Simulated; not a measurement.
## Ta$_{2}$C under pressure

Theory: DFT PBE, scalar-relativistic, plane waves, PAW. Plane waves to 420 eV; Γ-centred k mesh 18×18×8; Fermi-Dirac smearing of 0.15 eV. No spin polarisation. Phonons by linear response, acoustic sum rule imposed.

The cell, relaxed at this level:
```cif
data_structure
_symmetry_space_group_name_H-M 'P-3m1'
_symmetry_Int_Tables_number 164
_cell_length_a 3.1229
_cell_length_b 3.1229
_cell_length_c 4.9608
_cell_angle_alpha 90.000
_cell_angle_beta 90.000
_cell_angle_gamma 120.000
_cell_volume 41.90
loop_
_atom_site_label
_atom_site_type_symbol
_atom_site_symmetry_multiplicity
_atom_site_Wyckoff_symbol
_atom_site_fract_x
_atom_site_fract_y
_atom_site_fract_z
_atom_site_occupancy
Ta1 Ta 2 d 0.33333 0.66667 0.25263 1
C1 C 1 a 0.00000 0.00000 0.00000 1
```

In a metal, frequencies and elastic constants depend on the k mesh and the smearing, soft modes and shear constants most. Spin–orbit coupling is left out, which can shift energies with elements as heavy as these.

Optical modes at Γ (cm⁻¹) at zero pressure: 124, 212, 625, 645.

**Question.** Under hydrostatic pressure the same modes lie at 126, 216, 635, 654 cm⁻¹. What is the pressure, and how much has the cell shrunk?

**Answer.** 3 GPa; the volume is 1.1 % smaller.

Of two timed runs behind this (PBE phonon), the shorter took 3.1 min of wall time and the longer 3.9 min, on one thread of Intel Xeon Platinum 8488C (Sapphire Rapids). Launch command: `dft run input.yaml --threads 1 --pin off --max-ram 3072MiB --backend cpu --events-out ev --progress --plain --runs-dir out`. The hosts were shared with other jobs. The program was a development build.
